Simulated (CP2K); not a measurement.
Crystal: Al2O3.

```xyz
10
Lattice="5.2813 0.0000 0.0000 2.1622 4.8184 0.0000 -1.8372 -1.1893 4.6579" Properties=species:S:1:pos:R:3 pbc="T T T"
Al   -0.1593    0.6908    2.7444
Al    5.5837    3.0786    1.9965
Al    1.2669    0.2771    0.1787
Al    4.2906    3.4011    4.4037
O     1.1700    1.6671    1.6276
O     1.9784    4.2954    1.2695
O     4.4664    3.7121    0.7035
O     4.5848    2.0344    2.8962
O     3.8188   -0.7508    3.5376
O     1.0312   -0.2602    3.9315
```

The cell comes from a database or a generator and needn't be the stable form of this composition.

The cell isn't the ideal one: all atoms moved at random.

Program: CP2K 2026.2. Alike in all runs: task band structure; level PBE; no spin polarisation; cell all atoms moved at random; k mesh 5 × 5 × 5; smearing fermi-dirac 0.05 eV. Hardware: 1 thread of Arm Neoverse V1, with other jobs on the host.

Problem. Order these runs on this cell by their wall time, lowest first.
A. potentials or basis POTENTIAL_UZH Al GTH-PBE-q3, O GTH-PBE-q6; TZV2P-MOLOPT-PBE-GTH basis; ADDED_MOS [26]
B. potentials or basis GTH_POTENTIALS Al GTH-PBE-q3, O GTH-PBE-q6; DZVP-MOLOPT-SR-GTH basis; ADDED_MOS [26]
C. potentials or basis GTH_POTENTIALS Al GTH-PBE-q3, O GTH-PBE-q6; SZV-MOLOPT-SR-GTH basis; ADDED_MOS [16]
D. potentials or basis GTH_POTENTIALS Al GTH-PBE-q3, O GTH-PBE-q6; TZVP-MOLOPT-SR-GTH, TZVP-MOLOPT-GTH basis; ADDED_MOS [26]

Solution. C (45 s), B (98 s), D (250 s), A (550 s).
